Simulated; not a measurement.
Energy landscape near a TaGa3 structure

Theory: DFT PBEsol, scalar-relativistic, plane waves, PAW.

Settings: cutoff 420 eV, Γ-centred mesh 16×16×16 on the computed 4-atom cell, Gaussian smearing of 0.10 eV; no spin polarisation.

Reference cell:

```
Ta Ga
1.0
    -1.89800    1.89800    4.35200
     1.89800   -1.89800    4.35200
     1.89800    1.89800   -4.35200
Ta Ga
1 3
Direct
  0.00000 0.00000 0.00000
  0.75000 0.25000 0.50000
  0.25000 0.75000 0.50000
  0.50000 0.50000 0.00000
```

Each variant moves atoms of this cell by the vectors given, if any (Å), and then applies a symmetric strain (tensor components, Cartesian axes). The reference cell isn't relaxed at this level. Energies are per atom at zero smearing, counted from the lowest variant. Pressure is positive in compression.

1. strain (xx yy zz yz xz xy, %) 2.99 2.99 -0.01 0.00 0.00 0.00
2. strain (xx yy zz yz xz xy, %) 4.51 4.51 1.51 0.00 0.00 0.00
3. strain (xx yy zz yz xz xy, %) 2.39 2.39 -0.61 0.00 0.00 0.00

| result | ΔE (meV/atom) | P (GPa) |
| --- | --- | --- |
| A | 67.0 | -12.87 |
| B | 0.0 | -7.32 |
| C | 14.9 | -9.09 |

(1) Which variant gave which result?

Spin–orbit coupling is left out, which can shift energies with elements as heavy as these.

Answers

(1) A is 2, B is 3, C is 1. The pressure falls as the cell grows: from the smallest volume to the largest the variants are 3, 1, 2.

Timing: 3 timed runs behind this (PBEsol single point; inputs of 4 atoms) took 27 to 35 s of wall time each, on one thread (processor not recorded). The program was a development build.
